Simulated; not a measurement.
Crystal: AlAs.

```
As Al
1.0
     0.00000    2.64846    2.64846
     2.64846    0.00000    2.64846
     2.64846    2.64846    0.00000
As Al
1 1
Direct
  0.00000 0.00000 0.00000
  0.50000 0.50000 0.50000
```

Measurements of this composition are mostly on another form, of space group No. 216.

* Program: an electronic-structure code
* Task: relaxation of cell and atoms
* Functional: PBE
* Dispersion: D3(BJ)
* Potentials or basis: built-in PAW
* Cutoff: 420 eV (not typed: the program's choice for these potentials)
* k mesh: 9 × 9 × 9
* Occupations: fermi-dirac, width 0.05 eV
* Spin: no spin polarisation

At the start: volume 18.58 Å³/atom.

How do energy, volume and symmetry change on relaxing?

It ends after 4 steps and the volume is 17.87 Å³/atom (-3.8 %); space group Fm-3m (No. 225, to 0.05 Å).

Step by step:
| step | energy change (eV) | largest force (eV/Å) | volume (Å³) |
| --- | --- | --- | --- |
| 1 | 0.0000 | 0.0000 | 37.15 |
| 2 | -0.0151 | 0.0000 | 35.55 |
| 3 | -0.0153 | 0.0000 | 35.74 |
| 4 | -0.0150 | 0.0000 | 35.74 |

Final structure:
```
As Al
1.0
     0.00000    2.61447    2.61447
     2.61447    0.00000    2.61447
     2.61447    2.61447    0.00000
As Al
1 1
Direct
  0.00000 0.00000 0.00000
  0.50000 0.50000 0.50000
```

Caveat: the plane-wave basis is chosen anew once the cell has moved, so the energies of steps on either side of that aren't comparable; pairwise dispersion overbinds metals, which lowers pressure and volume.

The PBE+D3(BJ) cell relaxation behind this (2 atoms in its input) took 3 s of wall time on 2 threads of Arm Neoverse V1, with a peak memory of 0.31 GiB. Launch command: `dft run input.yaml --threads 2 --pin off --max-ram 5632MiB --backend cpu --events-out ev --progress --plain --runs-dir out`. The host was shared, and the program was a development build.
